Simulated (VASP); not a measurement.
# CrCuO2 (R-3m) in VASP: single point with PBE+U

Aim: the single point of CrCuO2 with PBE+U.

All numbers are computed with VASP 6.6.1; they aren't measurements. Logs are shortened: lines on timing, memory, paths and dates and some standing lists are left out, and cuts for length are marked.

## 1. The cell of the first run

The structure is trigonal, space group R-3m (No. 166). Conventional cell: a = 2.973 Å, b = 2.973 Å, c = 17.100 Å, α = 90.00°, β = 90.00°, γ = 120.00°. Cr (site symmetry -3m) has 6 O at 1.99 Å within 2.6 Å. Cu (site symmetry -3m) has 2 O at 1.85 Å within 2.4 Å. Within 2.4 Å of O (site symmetry 3m) lie 1 Cu at 1.85 Å and 3 Cr at 1.99 Å.

## 2. Single point, PBE+U, collinear spin, ferrimagnetic start

INCAR reads:

```
PREC = Accurate
ENCUT = 600
EDIFF = 1E-6
ISMEAR = -1
SIGMA = 0.05
LREAL = False
LASPH = True
NELM = 200
ALGO = Normal
ISIF = 2
LWAVE = False
LCHARG = True
ISPIN = 2
MAGMOM = 2.67 2.67 -2.64 -0.01 0 0 0 0.01 -0.02 0.01 0 -0.02
LORBIT = 11
LMAXMIX = 4
LDAU = True
LDAUTYPE = 2
LDAUL = 2 2 -1
LDAUU = 1.75 3 0
LDAUJ = 0 0 0
LDAUPRINT = 1
GGA = PE
LELF = True
LVHAR = True
NBANDS = 68
GGA_COMPAT = False
```

KPOINTS reads:

```
Automatic mesh
0
Gamma
  8 4 8
```

POSCAR reads:

```
CrCuO2
1.0
   -2.9734000000      0.0000000000      0.0000000000
    0.0000000000     -3.4333865800     -5.7000000000
    1.4867000000     -4.2917332250      5.7000000000
Cr Cu O
3 3 6
Direct
    0.6666666670      0.8333333330      0.3333333330
    0.0000000000      0.5000000000      0.0000000000
    0.3333333330      0.1666666670      0.6666666670
    0.3333333330      0.6666666670      0.6666666670
    0.6666666670      0.3333333330      0.3333333330
    0.0000000000      0.0000000000      0.0000000000
    0.4052800000      0.4868000000      0.8105600000
    0.7386133330      0.1534666670      0.4772266670
    0.0719466670      0.8201333330      0.1438933330
    0.9280533330      0.1798666670      0.8561066670
    0.2613866670      0.8465333330      0.5227733330
    0.5947200000      0.5132000000      0.1894400000
```

Potentials or basis: VASP PAW PBE potentials, release 64 (Cr_pv, Cu, O).

Command:

```
$ cat potpaw_PBE.64/Cr_pv/POTCAR potpaw_PBE.64/Cu/POTCAR potpaw_PBE.64/O/POTCAR > POTCAR
$ mpirun -np 4 vasp_std > vasp.out
```

OUTCAR:

```text
PREC = Accurate
   ENCUT = 600
   EDIFF = 1E-6
   ISMEAR = -1
   LREAL = False
   LASPH = True
   NELM = 200
   ISIF = 2
   ISPIN = 2
   LORBIT = 11
   GGA = PE

 ion  position               nearest neighbor table
   1  0.667  0.833  0.333-  12 1.99   9 1.99   9 1.99  11 1.99  11 1.99   8 1.99   2 2.97   2 2.97
                             3 2.97   3 2.97
   2  0.000  0.500  0.000-   9 1.99  10 1.99   7 1.99  12 1.99  12 1.99   7 1.99   3 2.97   1 2.97
                             3 2.97   1 2.97
   3  0.333  0.167  0.667-   7 1.99  10 1.99  10 1.99   8 1.99   8 1.99  11 1.99   2 2.97   2 2.97
                             1 2.97   1 2.97
   4  0.333  0.667  0.667-  11 1.85   7 1.85
   5  0.667  0.333  0.333-   8 1.85  12 1.85
   6  0.000  0.000  0.000-   9 1.85  10 1.85
   7  0.405  0.487  0.811-   4 1.85   3 1.99   2 1.99   2 1.99
   8  0.739  0.153  0.477-   5 1.85   3 1.99   3 1.99   1 1.99
   9  0.072  0.820  0.144-   6 1.85   2 1.99   1 1.99   1 1.99
  10  0.928  0.180  0.856-   6 1.85   2 1.99   3 1.99   3 1.99
  11  0.261  0.847  0.523-   4 1.85   1 1.99   1 1.99   3 1.99
  12  0.595  0.513  0.189-   5 1.85   1 1.99   2 1.99   2 1.99

  LATTYP: Found a base centered monoclinic cell.
 ALAT       =    14.2701049855
 B/A-ratio  =     0.2083656710
 C/A-ratio  =     0.4663022736
 COS(beta)  =    -0.3739593687

  Lattice vectors:

 A1 = (   1.4867000000,  -4.2917332250,   5.7000000000)
 A2 = (  -1.4867000000,  -4.2917332250,   5.7000000000)
 A3 = (   0.0000000000,  -3.4333865800,  -5.7000000000)

Analysis of symmetry for initial positions (statically):
=====================================================================
 Subroutine PRICEL returns following result:

  LATTYP: Found a trigonal (rhomboedric) cell.
 ALAT       =     5.9529014657
 COS(alpha) =     0.8752561076

  Lattice vectors:

 A1 = (   0.0000000015,  -1.7166932926,   5.7000000000)
 A2 = (   1.4866999985,   0.8583466476,   5.7000000000)
 A3 = (  -1.4866999970,   0.8583466398,   5.7000000000)

   3 primitive cells build up your supercell.

 Routine SETGRP: Setting up the symmetry group for a
 base centered monoclinic supercell.

 Subroutine GETGRP returns: Found  4 space group operations
 (whereof  4 operations were pure point group operations)
[... 402 lines left out ...]

 Free energy of the ion-electron system (eV)
  ---------------------------------------------------
  ext. energy  EPLUGINS =         0.00000000
  ---------------------------------------------------
  free energy    TOTEN  =       -80.77279095 eV

  energy without entropy =      -80.77279095  energy(sigma->0) =      -80.77279095

 E-fermi :   6.4405     XC(G=0): -11.5599

 val. band max:        5.4430464514   @ k =   0.2500   0.0000   0.3750
 cond. band min:       7.3298934749   @ k =   0.0000  -0.2500   0.2500
 fundamental gap:      1.8868470235
 Fermi energy:         6.4404585645

 spin component 1

 k-point     1 :       0.0000    0.0000    0.0000
  band No.  band energies     occupation
      1     -38.6574      1.00000
      2     -38.5673      1.00000
      3     -38.5429      1.00000
      4     -38.5384      1.00000
      5     -38.5261      1.00000
      6     -38.5182      1.00000
[... 3209 lines left out ...]
     63      10.0718      0.00000
     64      10.1620      0.00000

 [... further k-points ...]

 [bands above 64 left out]

------------------------ aborting loop because EDIFF is reached ----------------------------------------

  FORCE on cell =-STRESS in cart. coord.  units (eV):
  Direction    XX          YY          ZZ          XY          YZ          ZX
  --------------------------------------------------------------------------------------
  -------------------------------------------------------------------------------------
  Total        5.6006521      4.5393762      4.6849303      0.0000000      0.3005822      0.0000000
  in kB       68.5355284     55.5486282     57.3297834      0.0000000      3.6782427      0.0000000
  external PRESSURE =      60.4713133 kB  Pullay stress =       0.0000000 kB

 VOLUME and BASIS-vectors are now :
 -----------------------------------------------------------------------------
  energy-cutoff  :      600.00
  volume of cell :      130.93
      direct lattice vectors                 reciprocal lattice vectors
    -2.973400000  0.000000000  0.000000000    -0.336315329 -0.064723915  0.038986355
     0.000000000 -3.433386580 -5.700000000     0.000000000 -0.129447831 -0.097465887
     1.486700000 -4.291733225  5.700000000     0.000000000 -0.129447831  0.077972710

 POSITION                                       TOTAL-FORCE (eV/Angst)
 -----------------------------------------------------------------------------------
     -1.48670     -4.29173     -2.85000        -0.000000     -0.246118      0.025206
      0.00000     -1.71669     -2.85000         0.000000      0.246118     -0.025206
      0.00000     -3.43339      2.85000         0.000000      0.000000     -0.000000
      0.00000     -5.15008      0.00000         0.000000      0.000000     -0.000000
     -1.48670     -2.57504      0.00000         0.000000     -0.015221      0.005435
      0.00000      0.00000      0.00000        -0.000000      0.015221     -0.005435
      0.00000     -5.15008      1.84543        -0.000000     -0.066688     -0.356993
     -1.48670     -2.57504      1.84543         0.000000     -0.066436     -0.365506
     -0.00000     -3.43339     -3.85457         0.000000      0.012685     -0.168885
     -1.48670     -4.29173      3.85457         0.000000      0.066436      0.365506
     -0.00000     -5.15008     -1.84543         0.000000      0.066688      0.356993
     -1.48670     -2.57504     -1.84543         0.000000     -0.012685      0.168885
 -----------------------------------------------------------------------------------
    total drift:                                0.000000      0.000008      0.000003

  FREE ENERGIE OF THE ION-ELECTRON SYSTEM (eV)
  ---------------------------------------------------
  free  energy   TOTEN  =       -80.7727909518 eV

  energy  without entropy=      -80.7727909508  energy(sigma->0) =      -80.77279095

 total charge

# of ion       s       p       d       tot
------------------------------------------
    1        0.301   6.353   4.067  10.721
    2        0.301   6.353   4.067  10.721
    3        0.302   6.353   4.064  10.719
    4        0.417   0.306   9.318  10.042
    5        0.416   0.306   9.319  10.041
    6        0.416   0.306   9.319  10.041
    7        1.549   3.514   0.000   5.063
    8        1.549   3.514   0.000   5.063
    9        1.549   3.513   0.000   5.062
   10        1.549   3.514   0.000   5.063
   11        1.549   3.514   0.000   5.063
   12        1.549   3.513   0.000   5.062
--------------------------------------------------
tot         11.449  41.059  40.154  92.662

 magnetization (x)

# of ion       s       p       d       tot
------------------------------------------
    1        0.024   0.027   2.814   2.865
    2        0.024   0.027   2.814   2.865
    3       -0.019  -0.026  -2.792  -2.837
    4        0.006   0.002  -0.009  -0.001
    5        0.005   0.003   0.004   0.011
    6        0.005   0.003   0.004   0.011
    7       -0.001  -0.004   0.000  -0.005
    8        0.001   0.008   0.000   0.010
    9       -0.003  -0.017   0.000  -0.020
   10        0.001   0.008   0.000   0.010
   11       -0.001  -0.004   0.000  -0.005
   12       -0.003  -0.017   0.000  -0.020
--------------------------------------------------
tot          0.041   0.008   2.835   2.884
```

stdout:

```text
POSCAR found type information on POSCAR CrCuO
 POSCAR found :  3 types and      12 ions
 scaLAPACK will be used
 LDA part: xc-table for (Slater+PW92), standard interpolation
 POSCAR, INCAR and KPOINTS ok, starting setup
 FFT: planning ... GRIDC
 FFT: planning ... GRID_SOFT
 FFT: planning ... GRID
 WAVECAR not read
 entering main loop
```

Wall time 6.9 min (4 MPI ranks of Intel Xeon 6975P-C (Granite Rapids), shared host); peak memory 0.47 GiB.

Results:

```yaml
Free_energy: -80.7728 eV
Pressure: 6.0 GPa
Largest_force: 0.371 eV/Å
Band_gap_on_the_k_mesh: 1.89 eV
Net_moment: 3.00 μB per cell
Site_moments: Cr +2.87, -2.84 (each value once); Cu -0.00, +0.01 (each value once); O -0.01, +0.01, -0.02 (each value once) μB
Valence_electrons_inside_the_program's_atomic_spheres: Cr 10.72; Cu 10.04; O 5.06
```

Forces on the atoms (eV/Å):
```
Cr   0.000 -0.246  0.025
Cr   0.000  0.246 -0.025
Cr   0.000  0.000  0.000
Cu   0.000  0.000  0.000
Cu   0.000 -0.015  0.005
Cu   0.000  0.015 -0.005
O    0.000 -0.067 -0.357
O    0.000 -0.066 -0.366
O    0.000  0.013 -0.169
O    0.000  0.066  0.366
O    0.000  0.067  0.357
O    0.000 -0.013  0.169
```

Eigenvalues of the final occupation matrices:
| site | spin | trace | eigenvalues |
| --- | --- | --- | --- |
| site 1 d | 1 | 3.46 | 0.32 0.32 0.94 0.94 0.94 |
| site 1 d | 2 | 0.64 | 0.05 0.06 0.06 0.23 0.24 |
| site 2 d | 1 | 3.46 | 0.32 0.32 0.94 0.94 0.94 |
| site 2 d | 2 | 0.64 | 0.05 0.06 0.06 0.23 0.24 |
| site 3 d | 1 | 0.65 | 0.05 0.06 0.06 0.24 0.24 |
| site 3 d | 2 | 3.45 | 0.31 0.32 0.93 0.94 0.94 |
| site 4 d | 1 | 4.67 | 0.85 0.95 0.95 0.96 0.96 |
| site 4 d | 2 | 4.67 | 0.86 0.95 0.95 0.96 0.97 |
| site 5 d | 1 | 4.67 | 0.86 0.95 0.95 0.96 0.96 |
| site 5 d | 2 | 4.67 | 0.85 0.95 0.95 0.96 0.96 |
| site 6 d | 1 | 4.67 | 0.86 0.95 0.95 0.96 0.96 |
| site 6 d | 2 | 4.67 | 0.85 0.95 0.95 0.96 0.96 |

Caveat: the cell stands under pressure. The state reached can hang on the start; a lower one may exist.
